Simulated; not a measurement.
## Relaxing SrZn₂₃S₂₄

All numbers below come from an electronic-structure code, DFT PBE, scalar-relativistic, plane waves, PAW. Settings: 420 eV cutoff, 2×2×2 k-mesh, shifted by half a step, Gaussian smearing of 0.01 eV, collinear spin.

What was changed: Sr on a Zn site (Wyckoff letter b), charge -1, atoms relaxed at the host's cell.

In a supercell of 48 atoms the defect feels its periodic images, and the cell reads as a metal on the mesh, so a level in the gap can't be told from a carrier in the bands.

Command:

```bash
dft run input.yaml --threads 4 --pin off --max-ram 10240MiB --backend cpu --events-out ev --progress --plain --runs-dir out
```

Input:

```yaml
crystal:
  lattice:
    - [-3.8440669346, 6.6581192385, -6.3046430599]
    - [7.6881338693, -1.0e-10, -6.3046430599]
    - [-3.8440669347, -6.6581192385, -6.3046430599]
  atoms:
    - { symbol: Sr, position: [0.3436404391, 0.1769737725, 0.5103071058], spin: 0.2 }
    - { symbol: Zn, position: [0.9927272531, 0.3388007019, 0.6718058014] }
    - { symbol: Zn, position: [0.6731212202, 0.9945604713, 0.3262134379] }
    - { symbol: Zn, position: [0.5051391347, 0.8260605864, 0.6721340352] }
    - { symbol: Zn, position: [0.1595467713, 0.5064545535, 0.3278938046] }
    - { symbol: Zn, position: [0.8312734362, 0.6686388546, 0.4993974582] }
    - { symbol: Zn, position: [0.5054673685, 0.338472468, 0.1593939198] }
    - { symbol: Zn, position: [0.161227138, 0.9928801046, 0.8397878868] }
    - { symbol: Zn, position: [0.8353055213, 0.1660641249, 0.9979401028] }
    - { symbol: Zn, position: [0.3327307915, 0.6646067695, 1.001972188] }
    - { symbol: Zn, position: [0.9987778957, 0.832111229, 0.1654445623] }
    - { symbol: Zn, position: [0.6623378973, 0.4956712306, 0.8290045639] }
    - { symbol: Zn, position: [0.9955467897, 0.1649517897, 0.3304929966] }
    - { symbol: Zn, position: [0.6769341748, 0.3369030274, 0.497661534] }
    - { symbol: Zn, position: [0.3316184563, 0.9971596633, 0.1622134564] }
    - { symbol: Zn, position: [0.16382633, 0.828880123, 0.498285123] }
    - { symbol: Zn, position: [0.8321211516, 0.4997099341, 0.1640166568] }
    - { symbol: Zn, position: [0.4989265176, 0.6669256336, 0.3330085049] }
    - { symbol: Zn, position: [0.1663418383, 0.3322598509, 1.0002589669] }
    - { symbol: Zn, position: [0.8335923002, 0.9996751716, 0.6655931843] }
    - { symbol: Zn, position: [0.5035696941, 0.1643282007, 0.8436008414] }
    - { symbol: Zn, position: [0.9973499901, 0.665454485, 0.8330432675] }
    - { symbol: Zn, position: [0.6663766008, 0.8306833235, 0.9987878183] }
    - { symbol: Zn, position: [0.3309948674, 0.5102675081, 0.6702363608] }
    - { symbol: S, position: [0.1964406675, 0.0297740009, 0.3631073342], spin: 0.2 }
    - { symbol: S, position: [0.8800512619, 0.2078621674, 0.5437508963] }
    - { symbol: S, position: [0.5406872479, 0.8743489081, 0.2063494994] }
    - { symbol: S, position: [0.3770842296, 0.7133845952, 0.5411955008] }
    - { symbol: S, position: [0.0396828328, 0.3740205813, 0.2076822414] }
    - { symbol: S, position: [0.708887826, 0.5455574893, 0.3727937772] }
    - { symbol: S, position: [0.3745288341, 0.2104175629, 0.0467179285] }
    - { symbol: S, position: [0.0410155747, 0.8730161661, 0.7073539146] }
    - { symbol: S, position: [0.712224156, 0.0394604439, 0.8755544926] }
    - { symbol: S, position: [0.2061271105, 0.5422211593, 0.8788908227] }
    - { symbol: S, position: [0.8743072005, 0.7076405338, 0.0409738672] }
    - { symbol: S, position: [0.536192152, 0.3695254853, 0.7028588186] }
    - { symbol: S, position: [0.87780349, 0.0393663122, 0.2020976838] }
    - { symbol: S, position: [0.5817582112, 0.2153587066, 0.3510145066], spin: 0.2 }
    - { symbol: S, position: [0.2060329789, 0.8687643504, 0.0444701567] }
    - { symbol: S, position: [0.0354310171, 0.7111368234, 0.3726996456] }
    - { symbol: S, position: [0.712412314, 0.3756463923, 0.033637032] }
    - { symbol: S, position: [0.3740030016, 0.5404313551, 0.2107483234] }
    - { symbol: S, position: [0.0440816568, 0.2073363349, 0.8737646884] }
    - { symbol: S, position: [0.7070980217, 0.8774149901, 0.5406696683] }
    - { symbol: S, position: [0.3820253732, 0.0176811732, 0.7484248778], spin: 0.2 }
    - { symbol: S, position: [0.8669703653, 0.5457456473, 0.7089797257] }
    - { symbol: S, position: [0.542313059, 0.7003036986, 0.8790789807] }
    - { symbol: S, position: [0.1843478399, 0.4150915445, 0.5486920399], spin: 0.2 }
  host:
    lattice:
      - [3.8440669346, 0.0, 0.0]
      - [-1.9220334673, 3.3290596193, 0.0]
      - [0.0, 0.0, 6.3046430599]
    atoms:
      - { symbol: Zn, position: [0.3333333333, 0.6666666667, 0.0002666737] }
      - { symbol: Zn, position: [0.6666666667, 0.3333333333, 0.5002666737] }
      - { symbol: S, position: [0.3333333333, 0.6666666667, 0.3747333263] }
      - { symbol: S, position: [0.6666666667, 0.3333333333, 0.8747333263] }
total_charge: -1
basis:
  ecutwfc: 420
  xc_grid: 2
kpoints:
  mp_grid: { grid: [2, 2, 2], shift: [0.5, 0.5, 0.5] }
hamiltonian:
  xc: pbe
scf:
  occupations: { method: gaussian, width: 0.01 }
output:
  forces: true
  stress: false
  eigenvalues: true
  populations: true
  charged_corrections:
    defect_position: [0.33324444, 0.16657778, 0.49991111]
    epsilon: [[9.0014, 0.0, 0.0], [0.0, 9.0014, 0.0], [0.0, 0.0, 9.6071]]
magnetization:
  spin_polarized: true
relax:
  adjacent_minimum: "off"
  f_tol: 0.025
  max_steps: 45
```

F is the free energy.

Steps:

| step | F − F(1) (eV) | largest force component (eV/Å) |
| --- | --- | --- |
| 1 | 0.0000 | 0.066 |
| 2 | -0.0034 | 0.048 |
| 3 | -0.0055 | 0.015 |
| 4 | -0.0061 | 0.016 |

Relaxed structure:

```cif
data_structure
_symmetry_space_group_name_H-M 'P 1'
_symmetry_Int_Tables_number 1
_cell_length_a 9.9426
_cell_length_b 9.9426
_cell_length_c 9.9426
_cell_angle_alpha 84.081
_cell_angle_beta 84.081
_cell_angle_gamma 84.081
_cell_volume 968.18
loop_
_atom_site_label
_atom_site_type_symbol
_atom_site_fract_x
_atom_site_fract_y
_atom_site_fract_z
_atom_site_occupancy
Sr1 Sr 0.34664 0.17998 0.51331 1
Zn1 Zn 0.99119 0.33832 0.67187 1
Zn2 Zn 0.67363 0.99382 0.32553 1
Zn3 Zn 0.50521 0.82452 0.67166 1
Zn4 Zn 0.15887 0.50697 0.32715 1
Zn5 Zn 0.83077 0.66887 0.49926 1
Zn6 Zn 0.50499 0.33854 0.15785 1
Zn7 Zn 0.16049 0.99220 0.84030 1
Zn8 Zn 0.83554 0.16593 0.99743 1
Zn9 Zn 0.33259 0.66410 0.00220 1
Zn10 Zn 0.99851 0.83184 0.16517 1
Zn11 Zn 0.66062 0.49395 0.82728 1
Zn12 Zn 0.99741 0.16521 0.33093 1
Zn13 Zn 0.67761 0.33701 0.49694 1
Zn14 Zn 0.33188 0.99760 0.16407 1
Zn15 Zn 0.16427 0.83074 0.49855 1
Zn16 Zn 0.83219 0.49982 0.16347 1
Zn17 Zn 0.49942 0.66685 0.33323 1
Zn18 Zn 0.16656 0.33275 0.00019 1
Zn19 Zn 0.83352 0.99989 0.66608 1
Zn20 Zn 0.50367 0.16361 0.84428 1
Zn21 Zn 0.99681 0.66552 0.83315 1
Zn22 Zn 0.66648 0.83014 0.99885 1
Zn23 Zn 0.33028 0.51094 0.67034 1
S1 S 0.19913 0.03247 0.36580 1
S2 S 0.88002 0.20733 0.54319 1
S3 S 0.54085 0.87403 0.20633 1
S4 S 0.37652 0.71335 0.54067 1
S5 S 0.03966 0.37418 0.20736 1
S6 S 0.70936 0.54559 0.37237 1
S7 S 0.37400 0.20985 0.04668 1
S8 S 0.04070 0.87300 0.70751 1
S9 S 0.71226 0.03903 0.87602 1
S10 S 0.20570 0.54269 0.87893 1
S11 S 0.87438 0.70771 0.04104 1
S12 S 0.53434 0.36767 0.70101 1
S13 S 0.87900 0.03977 0.20218 1
S14 S 0.58246 0.21521 0.34924 1
S15 S 0.20644 0.86885 0.04566 1
S16 S 0.03552 0.71233 0.37310 1
S17 S 0.71240 0.37564 0.03256 1
S18 S 0.37404 0.54034 0.21115 1
S19 S 0.04448 0.20737 0.87367 1
S20 S 0.70701 0.87781 0.54070 1
S21 S 0.38187 0.01591 0.74912 1
S22 S 0.86590 0.54573 0.70898 1
S23 S 0.54231 0.69923 0.87906 1
S24 S 0.18257 0.41579 0.54854 1
```

The run converged. Time: 5.2 min on 4 threads of AMD EPYC 7R43 64-Core Processor (Zen 3), with other jobs on the host, peak memory 4.6 GiB.

The relaxation kept the symmetry at the defect while a level is partly filled, so a distortion that splits the level (Jahn–Teller) was held off and may lie lower. The cell is also small for a charged defect.